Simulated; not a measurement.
Starting structure, SiF put at a hollow Ga-Ga-P site (GaP, F-43m (No. 216), (1 1 0) face):

```
CELL_PARAMETERS angstrom
7.78535 0.00000 0.00000
0.00000 5.50507 0.00000
0.00000 0.00000 26.38901
ATOMIC_POSITIONS crystal
Ga 0.25000 0.50000 0.32210
Ga 0.75000 0.50000 0.32210
P 0.50000 0.25000 0.32210
P 0.00000 0.25000 0.32210
Ga 0.50000 0.00000 0.39586
Ga 0.00000 0.00000 0.39586
P 0.75000 0.75000 0.39586
P 0.25000 0.75000 0.39586
Ga 0.75000 0.50065 0.47326
Ga 0.25000 0.50065 0.47326
P 0.00000 0.25424 0.47027
P 0.50000 0.25424 0.47027
Ga 0.00000 0.93631 0.52865
Ga 0.50000 0.93631 0.52865
P 0.25000 0.72542 0.55083
P 0.75000 0.72542 0.55083
Si 0.75000 0.19935 0.53567
F 0.70988 0.12843 0.59441
```

Theory: DFT PBE, scalar-relativistic, plane waves, PAW. Plane waves to 420 eV, a k mesh through Γ of 4×5×1 on the computed 18-atom cell and Gaussian smearing (0.05 eV); collinear spin. A dipole correction removes the field between periodic images along c.

Atoms 1, 2, 3, 4, 5, 6, 7, 8 (counted from 1) are held. The cell is fixed. Force threshold 0.03 eV/Å.

```
step E − E_final (eV) largest force (eV/Å)
   1             3.256                 2.290
   2             2.256                 2.020
   3             1.550                 1.758
   4             1.127                 1.409
   5             0.792                 0.998
   6             0.535                 0.649
   7             0.369                 0.573
   8             0.228                 0.237
   9             0.129                 0.487
  10             0.055                 0.297
  11             0.015                 0.225
  12             0.001                 0.045
  13             0.000                 0.017
```

Task: What is the final structure?

Result:
```yaml
crystal:
  lattice:
    - [7.78535, 0.00000, 0.00000]
    - [0.00000, 5.50507, 0.00000]
    - [0.00000, 0.00000, 26.38901]
  atoms:
    - { symbol: Ga, position: [0.25000, 0.50000, 0.32210] }
    - { symbol: Ga, position: [0.75000, 0.50000, 0.32210] }
    - { symbol: P, position: [0.50000, 0.25000, 0.32210] }
    - { symbol: P, position: [0.00000, 0.25000, 0.32210] }
    - { symbol: Ga, position: [0.50000, 0.00000, 0.39586] }
    - { symbol: Ga, position: [0.00000, 0.00000, 0.39586] }
    - { symbol: P, position: [0.75000, 0.75000, 0.39586] }
    - { symbol: P, position: [0.25000, 0.75000, 0.39586] }
    - { symbol: Ga, position: [0.74977, 0.48168, 0.46682] }
    - { symbol: Ga, position: [0.24987, 0.51821, 0.47717] }
    - { symbol: P, position: [0.00381, 0.24849, 0.46965] }
    - { symbol: P, position: [0.49582, 0.24857, 0.46962] }
    - { symbol: Ga, position: [0.98958, 0.99049, 0.54388] }
    - { symbol: Ga, position: [0.50988, 0.99060, 0.54392] }
    - { symbol: P, position: [0.24982, 0.75993, 0.55446] }
    - { symbol: P, position: [0.74976, 0.69314, 0.54521] }
    - { symbol: Si, position: [0.74963, 0.30161, 0.58210] }
    - { symbol: F, position: [0.74934, 0.34047, 0.64303] }
```

The end is the local minimum or symmetric point that this start leads to. The slab is only 5.8 Å thick, so the energy isn't converged with thickness.

Cost: 1 run of about 95 core-minutes, on Intel Xeon Platinum 8375C (Ice Lake) (shared hosts).